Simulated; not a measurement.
Set up this calculation, as the native input.

- Task: relaxation of cell and atoms
- Functional: r2SCAN
- Potentials or basis: built-in PAW
- Cutoff: 500 eV (not typed: the program's choice for these potentials)
- k mesh: 6 × 6 × 5
- Occupations: fermi-dirac, width 0.05 eV
- Spin: no spin polarisation

CuWO4:

```
W Cu O
1.0
     4.69640    0.00000    0.00000
     0.20748    4.86918    0.00000
     0.73154    0.13478    5.78104
W Cu O
2 2 8
Direct
  0.98340 0.26700 0.82550
  0.01660 0.73300 0.17450
  0.50380 0.23620 0.33790
  0.49620 0.76380 0.66210
  0.21550 0.05120 0.09640
  0.78450 0.94880 0.90360
  0.27070 0.09560 0.61410
  0.72930 0.90440 0.38590
  0.77570 0.43240 0.12310
  0.22430 0.56760 0.87690
  0.75190 0.41710 0.64440
  0.24810 0.58290 0.35560
```

The input as run:

input.yaml

```yaml
crystal:
  lattice:
    - [4.6964, 0.0, 0.0]
    - [0.2074845662, 4.8691813598, 0.0]
    - [0.7315390857, 0.1347758051, 5.7810405412]
  atoms:
    - { symbol: W, position: [0.9834, 0.267, 0.8255] }
    - { symbol: W, position: [0.0166, 0.733, 0.1745] }
    - { symbol: Cu, position: [0.5038, 0.2362, 0.3379] }
    - { symbol: Cu, position: [0.4962, 0.7638, 0.6621] }
    - { symbol: O, position: [0.2155, 0.0512, 0.0964] }
    - { symbol: O, position: [0.7845, 0.9488, 0.9036] }
    - { symbol: O, position: [0.2707, 0.0956, 0.6141] }
    - { symbol: O, position: [0.7293, 0.9044, 0.3859] }
    - { symbol: O, position: [0.7757, 0.4324, 0.1231] }
    - { symbol: O, position: [0.2243, 0.5676, 0.8769] }
    - { symbol: O, position: [0.7519, 0.4171, 0.6444] }
    - { symbol: O, position: [0.2481, 0.5829, 0.3556] }
hamiltonian:
  xc: r2scan
  pseudopotentials: { kind: paw }
kpoints:
  mp_grid: { grid: [6, 6, 5] }
scf:
  occupations: { method: fermi_dirac, width: 0.05 }
output:
  forces: true
  stress: true
  eigenvalues: true
relax:
  f_tol: 0.01
  max_steps: 40
  cell: { stress_tol: 0.05 }
```

Potentials or basis: built-in PAW.

The run is started by

```console
$ dft run input.yaml --threads 4 --pin off --max-ram 11264MiB --backend cpu --events-out ev --progress --plain --runs-dir out
```

Results of the run:

```json
{"Relaxed volume": "11.14 Å³/atom", "Relaxed cell": "a = 4.708 Å, b = 4.878 Å, c = 5.893 Å, α = 87.51°, β = 81.75°, γ = 86.62°", "Space group after relaxing (to 0.05 Å)": "P-1 (No. 2)", "Energy gained by relaxing": "30.9 meV/atom", "Ionic steps": "10", "Pressure after relaxing": "0.0 GPa", "Largest force after relaxing": "0.008 eV/Å", "Band gap on the k mesh": "none (metal or under the smearing width)"}
```

Caveat: the plane-wave basis is chosen anew once the cell has moved, so the energies of steps on either side of that aren't comparable; the run has no spin polarisation; semilocal functionals often make such compounds metallic where correlation or magnetic order opens a gap, which also shifts bond lengths; the PAW data sets come from PBE, with cores solved anew for the run's functional, which leaves a small shift of forces and pressure.

Wall time 8.5 min on 4 threads of Intel(R) Xeon(R) Processor @ 2.50GHz (Skylake/Cascade Lake), with other jobs on the host, peak memory 1.3 GiB.
